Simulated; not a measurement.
Geometry optimisation: input, command and trajectory.

```yaml
crystal:
  lattice:
    - [1.8426322155, 1.0638442056, 3.3262746275]
    - [-1.8426322155, 1.0638442056, 3.3262746275]
    - [0.0, -2.1276884113, 3.3262746275]
  atoms:
    - { symbol: P, position: [0.772523, 0.772523, 0.772523] }
    - { symbol: As, position: [0.227477, 0.227477, 0.227477] }
basis:
  ecutwfc: 420
kpoints:
  mp_grid: { grid: [15, 15, 15] }
hamiltonian:
  xc: pbe
  dispersion: d3bj
scf:
  occupations: { method: gaussian, width: 0.1 }
output:
  forces: true
  stress: true
  eigenvalues: true
  write_density: true
  write_potential: true
  elf: true
  volumetric_format: npy
relax:
  adjacent_minimum: "off"
  f_tol: 0.005
  max_steps: 80
  cell: { stress_tol: 0.05 }
```

```bash
dft run input.yaml --threads 2 --pin off --max-ram 5120MiB --backend cpu --events-out ev --progress --plain --runs-dir out
```

Computed with DFT PBE+D3(BJ), scalar-relativistic, plane waves, PAW.

Of 7 frames 7 are shown, positions in Å and forces in eV/Å; the SCF threshold varies from step to step. Steps run on the plane waves of an earlier cell, with a Pulay correction in the pressure. The basis is chosen afresh for the last frame, the zero of the energies, and at times for earlier ones too; energy and pressure step there, also at an unchanged geometry.

```xyz
2
Lattice="1.8426 1.0638 3.3263 -1.8426 1.0638 3.3263 0.0000 -2.1277 3.3263" Properties=species:S:1:pos:R:3:forces:R:3 pbc="T T T" step=1 free_energy_over_end_meV_per_atom=16.42 pressure_GPa=-3.77
P     0.0000    0.0000    7.7089    0.0000    0.0000    0.0144
As    0.0000    0.0000    2.2700    0.0000    0.0000   -0.0144
2
Lattice="1.7946 1.0361 3.2285 -1.7946 1.0361 3.2285 0.0000 -2.0722 3.2285" Properties=species:S:1:pos:R:3:forces:R:3 pbc="T T T" step=2 free_energy_over_end_meV_per_atom=3.04 pressure_GPa=0.59
P     0.0000    0.0000    7.4415    0.0000    0.0000    0.1365
As    0.0000    0.0000    2.2439    0.0000    0.0000   -0.1365
2
Lattice="1.8100 1.0450 3.2088 -1.8100 1.0450 3.2088 0.0000 -2.0900 3.2088" Properties=species:S:1:pos:R:3:forces:R:3 pbc="T T T" step=3 free_energy_over_end_meV_per_atom=0.13 pressure_GPa=0.03
P     0.0000    0.0000    7.4068    0.0000    0.0000    0.0217
As    0.0000    0.0000    2.2197    0.0000    0.0000   -0.0217
2
Lattice="1.8161 1.0486 3.1868 -1.8161 1.0486 3.1868 0.0000 -2.0971 3.1868" Properties=species:S:1:pos:R:3:forces:R:3 pbc="T T T" step=4 free_energy_over_end_meV_per_atom=0.08 pressure_GPa=-0.42
P     0.0000    0.0000    7.3504    0.0000    0.0000    0.0802
As    0.0000    0.0000    2.2100    0.0000    0.0000   -0.0802
2
Lattice="1.8151 1.0480 3.1820 -1.8151 1.0480 3.1820 0.0000 -2.0959 3.1820" Properties=species:S:1:pos:R:3:forces:R:3 pbc="T T T" step=5 free_energy_over_end_meV_per_atom=-0.14 pressure_GPa=0.05
P     0.0000    0.0000    7.3442    0.0000    0.0000   -0.0151
As    0.0000    0.0000    2.2018    0.0000    0.0000    0.0151
2
Lattice="1.8147 1.0477 3.1848 -1.8147 1.0477 3.1848 0.0000 -2.0954 3.1848" Properties=species:S:1:pos:R:3:forces:R:3 pbc="T T T" step=6 free_energy_over_end_meV_per_atom=-0.15 pressure_GPa=0.01
P     0.0000    0.0000    7.3500    0.0000    0.0000    0.0005
As    0.0000    0.0000    2.2044    0.0000    0.0000   -0.0005
2
Lattice="1.8147 1.0477 3.1848 -1.8147 1.0477 3.1848 0.0000 -2.0954 3.1848" Properties=species:S:1:pos:R:3:forces:R:3 pbc="T T T" step=7 free_energy_over_end_meV_per_atom=0.00 pressure_GPa=0.00
P     0.0000    0.0000    7.3500    0.0000    0.0000    0.0005
As    0.0000    0.0000    2.2044    0.0000    0.0000   -0.0005
```

The run took 80 s on 2 threads of Intel(R) Xeon(R) Platinum 8488C (Sapphire Rapids), with other jobs on the host, peak memory 0.69 GiB.